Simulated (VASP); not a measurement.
Write the native input for VASP 6.6.1 that does the following.

* Task: work function
* Functional: LDA
* Potentials or basis: VASP PAW LDA potentials, release 64 (Pt, Ag)
* Cutoff: 450 eV
* k mesh: 8 × 8 × 1
* Occupations: fermi-dirac, width 0.05 eV
* Spin: no spin polarisation
* Dipole correction: yes
* Further INCAR settings: ALGO = Fast; EDIFF = 1e-06; NBANDS = 60

The structure of Ag3Pt4 lies in POSCAR:

```
Ag3Pt4
1.0
    2.7953457527      0.0000000000      0.0000000000
   -1.3976728764      2.4208404343      0.0000000000
    0.0000000000      0.0000000000     29.2394945589
Pt Ag
4 3
Direct
    0.3333333333      0.6666666667      0.2565023819
    0.0000000000      0.0000000000      0.4188341273
    0.6666666667      0.3333333333      0.5811658727
    0.3333333333      0.6666666667      0.7434976181
    0.6666666667      0.3333333333      0.3376682546
    0.3333333333      0.6666666667      0.5000000000
    0.0000000000      0.0000000000      0.6623317454
```

One way to write it, as run:

INCAR

```
ALGO     = Fast           # electronic algorithm
DIPOL    = 0.5 0.5 0.500
EDIFF    = 1E-6           # SCF threshold, eV
ENCUT    = 450            # plane-wave cutoff, eV
GGA      = CA             # functional
IDIPOL   = 3            
ISIF     = 2              # what is computed and relaxed
ISMEAR   = -1             # smearing method
LASPH    = T              # aspherical terms in the spheres
LCHARG   = T              # write CHGCAR
LDIPOL   = T            
LELF     = T              # ELF
LREAL    = F              # projectors in reciprocal space
LVACPOTAV= T            
LVHAR    = T            
LWAVE    = F              # write WAVECAR
NBANDS   = 60             # bands
NELM     = 60             # most SCF steps
PREC     = Accurate       # precision mode
SIGMA    = 0.05           # smearing width, eV
```

KPOINTS

```
k-points
0
Gamma
  8 8 1
```

Potentials or basis: VASP PAW LDA potentials, release 64 (Pt, Ag).

The run is started by

```sh
$ cat potpaw_LDA.64/Pt/POTCAR potpaw_LDA.64/Ag/POTCAR > POTCAR
$ mpirun -np 1 vasp_std > vasp.out
```

Results of the run:

| Quantity | Value |
| --- | --- |
| Largest force | 0.475 eV/Å |
| Band gap on the k mesh | none (metal or under the smearing width) |
| Work function of the upper face | 6.13 eV |
| Work function of the lower face | 6.13 eV |

Wall time 91 s on 1 thread of Intel(R) Xeon(R) 6975P-C (Granite Rapids), with other jobs on the host, peak memory 0.25 GiB.
